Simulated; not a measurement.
# Calculated O-17 NMR of the central transition for SnO

Cell: a structure deposited in the COD, its atoms then relaxed with PBE in this cell.

```
CELL_PARAMETERS angstrom
2.50000 -2.86000 0.00000
2.50000 2.86000 0.00000
0.00000 0.00000 11.12000
ATOMIC_POSITIONS crystal
Sn 0.00034 0.99966 0.98580
Sn 0.99966 0.00034 0.48580
Sn 0.49939 0.50061 0.27119
Sn 0.50061 0.49939 0.77119
O 0.99954 0.50024 0.37851
O 0.00046 0.49976 0.87851
O 0.49976 0.00046 0.37851
O 0.50024 0.99954 0.87851
```

Atoms are numbered from 1 in the order listed; like atoms form one site, named after its first atom.

All values are calculated (DFT, PBE, plane waves and PAW (field gradients read without the response of the frozen cores, which leaves them typically 4 to 6 % off), scalar-relativistic, 420 eV cutoff, Γ-centred 5×5×2 k-points, Fermi–Dirac smearing 0.02 eV), not measured.

O-17 has I = 5/2 and Q = -25.58 mb (Pyykkö 2018); at 11.7 T its Larmor frequency is ν₀ = 67.6 MHz. Only the quadrupole interaction is simulated: positions count from each site's isotropic chemical shift, and J coupling is left out, as are shift anisotropy and dipolar coupling, which fast spinning averages.

(1) Give C_Q, η, the quadrupolar product P_Q = |C_Q|(1 + η²/3)^½, the second-order isotropic shift and the breadth of the pattern (fast magic-angle spinning) for each O site.

Answers

(1) 

| site | first shell | C_Q (MHz) | η | P_Q (MHz) | δ_QIS (ppm) | breadth (kHz) |
| --- | --- | --- | --- | --- | --- | --- |
| O | 4 Sn at 2.24 Å | 3.18 | 0.42 | 3.27 | -14.1 | 2.20 |

δ_QIS = −(ν_Q²/30ν₀²)[I(I+1) − 3/4](1 + η²/3) × 10⁶ ppm with ν_Q = 3|C_Q|/[2I(2I−1)]; it falls as 1/B₀² in ppm, and the breadth as 1/B₀ in kHz.

At this cell the PBE pressure is 2.1 GPa (principal stresses up to 13 GPa in size), so it isn't the equilibrium cell of PBE. The entry's cell may itself be off. Without spin–orbit coupling (the program notes it for Sn) the gradients can shift by some per cent, and by up to a factor of two, as the program warns.

The relaxation (6 steps) took 41 s of wall time (40 s of CPU time) and 0.49 GiB at its peak, on 1 thread of AMD EPYC 9R14 (Zen 4) (x86_64; 16 cores open to the job, memory cap 3.0 GiB, no GPU), a shared host with a load of 0.1 a core.
